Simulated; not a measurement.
Rb2Pb2O3: field gradients at two levels of theory

Cell: a computed structure from the Materials Project (it need not be an observed phase), atoms as given.

Space group I2_13 (No. 199); a = 8.7642 Å.

```csv
site,Wyckoff,site symmetry,x,y,z
Rb,8a,.3.,0.2342,0.2342,0.2342
Pb,8a,.3.,0.0019,0.0019,0.0019
O,12b,2..,0.5000,0.7500,0.4756
```

One atom of each set is listed; the run and its k-mesh use a cell of 14 atoms with edges of 7.59, 7.59, 7.59 Å.

First run. All values are calculated (DFT, PBE, plane waves and PAW, scalar-relativistic, 420 eV cutoff, Γ-centred 4×4×4 k-points, Fermi–Dirac smearing 0.02 eV), not measured.

```json
{"site": "Rb", "V_zz (10²¹ V/m²)": "2.16", "η": "0.00"}
{"site": "Pb", "V_zz (10²¹ V/m²)": "-25.8", "η": "0.00"}
{"site": "O", "V_zz (10²¹ V/m²)": "9.63", "η": "0.08"}
```

Second run. The same atoms and settings, except that spin–orbit coupling is included (fully relativistic PAW files).

Q: Given the first result, estimate the second.

A: 

| site | V_zz | η | change of V_zz |
| --- | --- | --- | --- |
| Rb | 2.13 | 0.00 | -0.03 |
| Pb | -26.5 | 0.00 | -0.74 |
| O | 10.37 | 0.07 | +0.74 |

The largest change of V_zz is on O, from 9.63 to 10.37. In per cent, |V_zz| changes by -1 on Rb, +3 on Pb, +8 on O (all sites that start above 0.5).

For the first run: The largest force is 0.3 eV/Å, so the atoms aren't at the calculated equilibrium and relaxing them would move these values.

Of two timed runs behind this (inputs of 14 atoms), the shorter took 15 s of wall time and the longer 2.1 min, on one thread of Intel Xeon 6975P-C (Granite Rapids). Launch command: `dft run input.yaml --threads 1 --pin off --max-ram 2560MiB --backend cpu --events-out ev --progress --plain --runs-dir out`. The hosts were shared, and the program was a development build.
